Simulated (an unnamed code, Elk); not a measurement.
## Do Elk and the unnamed code agree on LiHg (Pm-3m)?

```
Li Hg
1.0
     3.28700    0.00000    0.00000
     0.00000    3.28700    0.00000
     0.00000    0.00000    3.28700
Li Hg
1 1
Direct
  0.00000 0.00000 0.00000
  0.50000 0.50000 0.50000
```

Cell and positions are as listed in the database, not relaxed. Both programs use LDA, scalar-relativistic bands, a 8×8×8 mesh for the density and a 16×16×16 mesh for the levels. Elk 11.2.3 with local patches: APW+lo, RKmax 7.5, extra and conduction local orbitals on the fine mesh. The unnamed code: LAPW with a basis error target of 1 meV/atom.

Q: How do the interband spectra along x compare, as means of ε₂ over windows of 3 eV (independent particles; Gaussian lines of σ = 0.15 eV in the unnamed code, Lorentzian lines of half width 0.19 eV in Elk)?

A: 

| window (eV) | Elk | unnamed code | unnamed code/Elk |
| --- | --- | --- | --- |
| 3 to 6 | 2.29 | 2.10 | 0.92 |
| 6 to 9 | 1.90 | 1.96 | 1.03 |
| 9 to 12 | 1.14 | 1.12 | 0.99 |
| 12 to 15 | 0.96 | 0.95 | 0.99 |
| 15 to 18 | 0.96 | 0.97 | 1.01 |
| 18 to 21 | 0.86 | 0.87 | 1.01 |
| 21 to 24 | 0.48 | 0.45 | 0.93 |
| 24 to 27 | 0.72 | 0.75 | 1.03 |

Lorentzian tails move some weight between windows, most of all next to a gap or a strong peak.

Q: And the Drude plasma energy along x?

A: Elk's sum at the mesh points (smearing 0.19 eV) gives 8.04 eV, the unnamed code's at the mesh points (smearing 0.027 eV) 6.85 eV, and a sum over the unnamed code's slopes with each state quadratic over its cell 8.29 eV. Sums at mesh points hang on mesh and smearing, so their spread is mostly sampling and not basis.

Keep in mind: no spin-orbit coupling on heavy atoms; filled d bands lie too high at this level, so their transitions start too early; these sums move with the mesh, by several per cent and more for small sheets.

Wall time with 2 atoms in the input: LDA band structure in the unnamed code, 71 s on one thread of Intel Xeon Platinum 8488C (Sapphire Rapids). The hosts were shared with other jobs. The unnamed code was a development build.
